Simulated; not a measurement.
# Cu: the effect of functional

Crystal: Cu.

```
CELL_PARAMETERS angstrom
2.53410 0.00000 0.00000
-1.26705 2.19459 0.00000
0.00000 0.00000 4.11257
ATOMIC_POSITIONS crystal
Cu 0.66667 0.33333 0.75000
Cu 0.33333 0.66667 0.25000
```

This isn't the form of Cu at room conditions, which is fcc.

Alike in all runs:

```yaml
Program: an electronic-structure code
Task: band structure
Potentials_or_basis: all-electron LAPW, scalar-relativistic
Cutoff: 304 eV (chosen from the basis error)
Basis_error_allowed: 0.001 eV/atom
k_mesh: 12 × 12 × 7
Occupations: fermi-dirac, width 0.05 eV
Spin: no spin polarisation
```

```csv
functional,pressure (GPa)
PBEsol,?
LDA,-7.9
r2SCAN,0.3
```

What does the run with functional PBEsol give?

Pressure -1.4 GPa.

Timing: 3 timed runs behind this (inputs of 2 atoms) took 12 to 14 s of wall time each, on one thread of AMD EPYC 7R43 (Zen 3) or Intel Xeon 6975P-C (Granite Rapids). The hosts were shared, and the program was a development build.
